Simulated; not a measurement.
SrMn2P2:

```
Sr Mn P
1.0
     3.85173    0.00000    0.00000
    -1.92586    3.33569    0.00000
     0.00000    0.00000    7.12575
Sr Mn P
1 2 2
Cartesian
  0.0000 0.0000 0.0000
  0.0000 2.2238 4.3626
  1.9259 1.1119 2.7632
  0.0000 2.2238 2.0954
  1.9259 1.1119 5.0304
```

The cell is a database's computed one.

A run of the program on this cell left the log below. Logs are shortened: lines on timing, memory, paths and dates and some standing lists are left out, and cuts for length are marked.

```text
Warning: RAYON_NUM_THREADS=2 ignored (pool sized by the plan → 2); use --threads N
Engine: dft, x86_64-unknown-linux-gnu
Pseudopotentials: kind: paw
Pseudopotential: Sr, paw, valence charge 10, recommended cutoff 420 eV (normal), Sr.paw
Pseudopotential: Mn, paw, valence charge 15, recommended cutoff 420 eV (normal), Mn.paw
Pseudopotential: P, paw, valence charge 5, recommended cutoff 420 eV (normal), P.paw
Functional definition: PBE
  parameter kappa = 0.804
  parameter beta = 0.06672455060314922
  exchange = pbe_x(kappa = kappa, mu = beta*pi^2/3)
  correlation = pbe_c(beta = beta)
Crystal: 5 atoms, lattice volume = 91.553 Å³
Basis set: ecut = 420 eV, 1811 PW (Γ), exchange–correlation on 54×54×96 points (8 copies of the dense FFT grid, shifted against one another)
Bands: 35, of which v1, the nominal top of the filled ones, is band 25 counted from 1 (24 counted from 0)
Symmetry: 12 space group operations
Space group: P-3m1 (ITA 164), of the structure as read, at distance tolerance 4.5e-5 Å
Magnetic group: BNS 164.85 (UNI 1315), of the structure as read, at distance tolerance 4.5e-5 Å
k-points: 35 of 256
Non-local potential: Sr, projectors of the file, l = 0: 3, l = 1: 2, l = 2: 2
Non-local potential: Mn, projectors of the file, l = 0: 3, l = 1: 2, l = 2: 3, l = 3: 1
Non-local potential: P, projectors of the file, l = 0: 2, l = 1: 2, l = 2: 2
PAW form: soft (Blöchl's): semilocal exchange-correlation on the pseudo side does not see the compensation charge
PAW one-centre angular grid: Sr, 110 points (default); XC on 64 Gauss nodes
PAW one-centre angular grid: Mn, 590 points (default); XC on 64 Gauss nodes
PAW one-centre angular grid: P, 110 points (default); XC on 64 Gauss nodes
Initial density: superposition of atomic densities (chi_scale 0.1, normalization cell, long waves kept (reshape's long-wave potential 0.15 eV rms))
Starting moments: Σ|m| = 8 μB on 2 of 5 sites
[... 26 lines left out ...]
Free energy (F): -12856.460078 eV
Harris-Foulkes:  -12856.460078 eV  (|F-HF|=4.87e-9)
Internal energy: -12856.459859 eV  (E = F + TS)
E sigma→0 (E₀):  -12856.459968 eV
Entropy (-TS):   -0.000219 eV (-0.044 meV/atom)
Fermi energy:    10.978144 eV
--- Per-component energies (eV) ---
  E_band       = -611.388995
  E_kinetic    = 1004.316284
  E_local      = -6413.837880  (includes V_loc(G=0)·N_el)
  E_nonlocal   = 752.613375
  E_hartree    = 2639.754846
  E_xc         = -527.096753
  E_vxc        = -579.226288  (∫ρ·V_xc dr)
  E_paw        = -6434.316050  (= ΣΔE_a)
  E_vpaw       = -654.757492  (= ΣTr[D̂ρ^β])
  E_aug_tail   = -0.000014  (compensation charges beyond the density's cutoff)
  E_ewald      = -3877.893667
  E_smearing   = -0.000219  (= −TS)
  E_closure    = 0.000000  (closes the sum)
  Σ components = -12856.460078   (vs F -12856.460078, Δ=0.00e0)
--- Forces (eV/Å), atoms counted from 1 ---
  atom   1  Sr     0.00000000    -0.00000000     0.00000000
  atom   2  Mn     0.00000000    -0.00000000    -0.07702821
  atom   3  Mn     0.00000000     0.00000000     0.07702821
  atom   4  P      0.00000000     0.00000000    -0.00414024
  atom   5  P      0.00000000    -0.00000000     0.00414024
  max |Σ_I F_I| component: 8.67e-19 eV/Å
--- Stress (GPa, compression-positive) ---
       -0.434588       0.000000       0.000000
       -0.000000      -0.434588       0.000000
        0.000000       0.000000      -0.344675
  P = ⅓ Tr σ = -0.4046 GPa (-4.046 kbar)
--- Band table (eV; the first three rows and the last of 70) ---
  k-point 0 ↑: bands = ["-69.1745", "-69.1522", "-38.0207", "-38.0207", "-37.9611", "-37.9611", "-37.8252", "-37.7652", "-23.9785", "-6.1922", "-5.8945", "-5.8945", "-0.8898", "0.5355", "6.0161", "7.0033", "7.0033", "7.0940", "7.2909", "7.2909", "9.0660", "9.0660", "9.5939", "10.1434", "10.1434", "12.3342", "12.3342", "12.3899", "13.1824", "13.5716", "13.5716", "14.5925", "15.0631", "15.0631", "15.4049"]
  k-point 1 ↑: bands = ["-69.1745", "-69.1522", "-38.0207", "-38.0207", "-37.9611", "-37.9611", "-37.8252", "-37.7652", "-23.9785", "-6.1973", "-5.8945", "-5.8945", "-0.7505", "0.3473", "6.0917", "6.9727", "6.9727", "7.1750", "7.3233", "7.3233", "9.0989", "9.0989", "9.5953", "10.1095", "10.1095", "11.6049", "12.4121", "12.4121", "13.2388", "13.2388", "14.0771", "14.8703", "15.1124", "15.1124", "15.2885"]
  k-point 2 ↑: bands = ["-69.1745", "-69.1522", "-38.0207", "-38.0207", "-37.9610", "-37.9610", "-37.8252", "-37.7652", "-23.9785", "-6.2022", "-5.8945", "-5.8945", "-0.5428", "0.0929", "6.1604", "6.9469", "6.9469", "7.2695", "7.3510", "7.3510", "9.1331", "9.1331", "9.6020", "10.0750", "10.0750", "11.1545", "12.5636", "12.5636", "12.9006", "12.9006", "14.5447", "15.0101", "15.0886", "15.0886", "15.5550"]
  k-point 34 ↓: bands = ["-66.8673", "-66.8640", "-35.7731", "-35.7668", "-35.6861", "-35.6303", "-35.6198", "-35.5972", "-23.9305", "-6.3055", "-6.1635", "-6.0247", "0.5665", "0.7923", "6.4183", "6.5321", "7.3826", "7.4098", "8.0991", "8.1834", "9.8675", "10.3161", "10.6697", "10.7655", "11.4170", "11.8940", "11.9846", "12.5352", "12.7719", "13.5081", "14.3829", "15.0067", "16.8861", "17.1631", "17.7104"]
```

Problem. What input gives this log?

Solution. Single point with PBE, collinear spin, ferromagnetic start. The files as run (others can give the same):

input.yaml
```yaml
crystal:
  lattice:
    - [3.8517263772, 0.0, 0.0]
    - [-1.9258631886, 3.3356928911, 0.0]
    - [0.0, 0.0, 7.125747]
  atoms:
    - { symbol: Sr, position: [0.0, 0.0, 0.0] }
    - { symbol: Mn, position: [0.3333333333, 0.6666666667, 0.612226], spin: 4.0 }
    - { symbol: Mn, position: [0.6666666667, 0.3333333333, 0.387774], spin: 4.0 }
    - { symbol: P, position: [0.3333333333, 0.6666666667, 0.294059] }
    - { symbol: P, position: [0.6666666667, 0.3333333333, 0.705941] }
hamiltonian:
  xc: pbe
  pseudopotentials: { kind: paw }
magnetization:
  spin_polarized: true
kpoints:
  mp_grid: { grid: [8, 8, 4] }
scf:
  occupations: { method: gaussian, width: 0.014 }
output:
  forces: true
  stress: true
  eigenvalues: true
  write_density: true
  write_potential: true
  elf: true
  volumetric_format: npy
```

Potentials or basis: built-in PAW.
The run is started by
```console
$ dft run input.yaml --threads 2 --pin off --max-ram 5632MiB --backend cpu --events-out ev --progress --plain --runs-dir out
```

Caveat: only a ferromagnetic start was run, and an antiferromagnetic order may lie lower in energy.

Timing: the PBE single point behind this (5 atoms in its input) took 11 s on 2 threads of Intel Xeon Platinum 8175M (Skylake/Cascade Lake), with a peak memory of 0.53 GiB. The host was shared, so the time is rough. The program was a development build.
